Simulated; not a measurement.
Calculated gradients around a point defect for LiH with Te replacing H

Defect: Te replacing H, cell charge -1, 54 atoms; a supercell of LiH (rock salt type, Fm-3m) built from a structure deposited in the COD, with the ions relaxed around the defect (PBE).

```cif
data_Li27TeH26
_symmetry_space_group_name_H-M 'Fm-3m'
_symmetry_Int_Tables_number 225
_cell_length_a 12.2205
_cell_length_b 12.2205
_cell_length_c 12.2205
_cell_angle_alpha 90.000
_cell_angle_beta 90.000
_cell_angle_gamma 90.000
loop_
_atom_site_label
_atom_site_type_symbol
_atom_site_symmetry_multiplicity
_atom_site_Wyckoff_symbol
_atom_site_fract_x
_atom_site_fract_y
_atom_site_fract_z
Li1 Li 32 f 0.3353 0.8353 0.8353
Li2 Li 24 e 0.5000 0.0000 0.8042
Li6 Li 48 h 0.8320 0.1680 0.0000
Li27 Li 4 a 0.0000 0.5000 0.5000
Te Te 4 b 0.5000 0.0000 0.0000
H29 H 48 i 0.6766 0.1766 0.0000
H32 H 32 f 0.8346 0.1654 0.1654
H42 H 24 e 0.0000 0.5000 0.3411
```

One atom of each set is listed; the run and its k-mesh use a cell of 54 atoms with edges of 8.64, 8.64, 8.64 Å.

All values are calculated (DFT, PBE, plane waves and PAW, scalar-relativistic, 420 eV cutoff, Γ-centred 3×3×3 k-points, Fermi–Dirac smearing 0.01 eV, cell charge -1), not measured.

V_zz is the principal component of the electric field gradient with the largest magnitude, η = (V_xx − V_yy)/V_zz and C_Q = eQV_zz/h.

Moments used: Q(7Li) = -40.10 mb; Q(2H) = 2.858 mb. A dash for C_Q marks nuclei without such a moment.

(1) List the sites by distance from the defect with their parameters.

Results:

(1) The run is not spin-polarised.

| site | atoms alike | distance (Å) | V_zz (10²¹ V/m²) | η | C_Q (MHz) |
| --- | --- | --- | --- | --- | --- |
| Te | 1 | 0.00 | 0.00 | – | – |
| Li2 | 6 | 2.39 | -0.23 | 0.00 | 0.220 |
| H29 | 12 | 3.05 | -0.087 | 0.66 | -0.006 |
| Li1 | 8 | 3.49 | 0.036 | 0.00 | -0.034 |
| H42 | 6 | 4.17 | 0.21 | 0.00 | 0.014 |
| Li6 | 12 | 4.55 | -0.060 | 0.56 | 0.059 |
| H32 | 8 | 4.99 | <0.005 | – | ≈0 |
| Li27 | 1 | 6.11 | 0.00 | – | 0 |

In the pure host every site is cubic and has no gradient, so all of these come from the defect and its images; values under about 0.05 can also be noise of the relaxation.

The impurity has 6 Li at 2.39 Å.

The defect repeats with the cell of 54 atoms, so it feels its images. Li6, H32 and Li27 lie about as near to a second image as to the first, so V_zz and η there (zeros too) aren't those beside a lone defect. The relaxation keeps the site symmetry m-3m of the start, so the impurity can't leave its site; a start off the site could end lower. A uniform background compensates the cell's charge. Without spin–orbit coupling the gradients at and beside Te can be off by some per cent, at some sites by more. With these PAW files V_zz is typically within 2 to 3 % of all-electron values, but misses above 10 % occur on Li.

The relaxation (6 steps) took 82 s of wall time (82 s of CPU time) and 1 GiB at its peak, on 1 thread of Intel Xeon Platinum 8259CL CPU @ 2.50GHz (Skylake/Cascade Lake) (x86_64; 44 cores open to the job, memory cap 2.5 GiB, no GPU), a shared host with a load of 0.6 a core.
